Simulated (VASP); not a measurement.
The system is Nb2PC.

```xyz
8
Lattice="3.3203 0.0000 0.0000 -1.6602 2.8755 0.0000 0.0000 0.0000 11.5854" Properties=species:S:1:pos:R:3 pbc="T T T"
Nb    0.0000    1.9170    1.1582
Nb    1.6602    0.9585    6.9509
Nb    1.6602    0.9585   10.4272
Nb    0.0000    1.9170    4.6345
P     0.0000    1.9170    8.6890
P     1.6602    0.9585    2.8963
C     0.0000    0.0000    0.0000
C     0.0000    0.0000    5.7927
```

The cell comes from a database or a generator and needn't be the stable form of this composition.

* Program: VASP 6.6.1
* Task: relaxation of cell and atoms
* Functional: SCAN
* Potentials or basis: VASP PAW PBE potentials, release 64 (Nb_sv, P, C)
* Cutoff: 600 eV
* k mesh: 9 × 9 × 3
* Occupations: gaussian, width 0.05 eV
* Spin: no spin polarisation

At the start: pressure -4.8 GPa; volume 13.83 Å³/atom.

Task: How do energy, volume and symmetry change on relaxing?

Result: Over 8 steps the energy falls by 4.4 meV/atom and the volume is 13.55 Å³/atom (-2.0 %); space group P6_3/mmc (No. 194, to 0.05 Å).

Step by step:
| step | energy change (eV) | largest force (eV/Å) | pressure (GPa) | volume (Å³) |
| --- | --- | --- | --- | --- |
| 1 | 0.0000 | 0.2040 | -4.77 | 110.61 |
| 2 | 0.1106 | 0.4425 | 10.94 | 104.15 |
| 3 | -0.0350 | 0.0107 | -0.11 | 108.43 |
| 4 | -0.0350 | 0.0028 | 0.08 | 108.39 |
| 5 | -0.0351 | 0.0090 | 0.07 | 108.38 |
| 6 | -0.0352 | 0.0133 | 0.07 | 108.38 |
| 7 | -0.0351 | 0.0063 | -0.14 | 108.46 |
| 8 | -0.0352 | 0.0081 | 0.01 | 108.40 |

Final structure:
```cif
data_structure
_symmetry_space_group_name_H-M 'P 1'
_symmetry_Int_Tables_number 1
_cell_length_a 3.2958
_cell_length_b 3.2958
_cell_length_c 11.5232
_cell_angle_alpha 90.000
_cell_angle_beta 90.000
_cell_angle_gamma 120.000
_cell_volume 108.40
loop_
_atom_site_label
_atom_site_type_symbol
_atom_site_fract_x
_atom_site_fract_y
_atom_site_fract_z
_atom_site_occupancy
Nb1 Nb 0.33333 0.66667 0.09967 1
Nb2 Nb 0.66667 0.33333 0.59967 1
Nb3 Nb 0.66667 0.33333 0.90033 1
Nb4 Nb 0.33333 0.66667 0.40033 1
P1 P 0.33333 0.66667 0.75000 1
P2 P 0.66667 0.33333 0.25000 1
C1 C 0.00000 0.00000 0.00000 1
C2 C 0.00000 0.00000 0.50000 1
```

Caveat: the PAW data sets were made with another functional, which shifts forces and pressure a little.

Timing: the SCAN cell relaxation behind this (8 atoms in its input) needed 41 min on one MPI rank of AMD EPYC 9R45 (Zen 5). Launch command: `mpirun -np 1 vasp_std > vasp.out`. The host was shared with other jobs, which can slow a run.
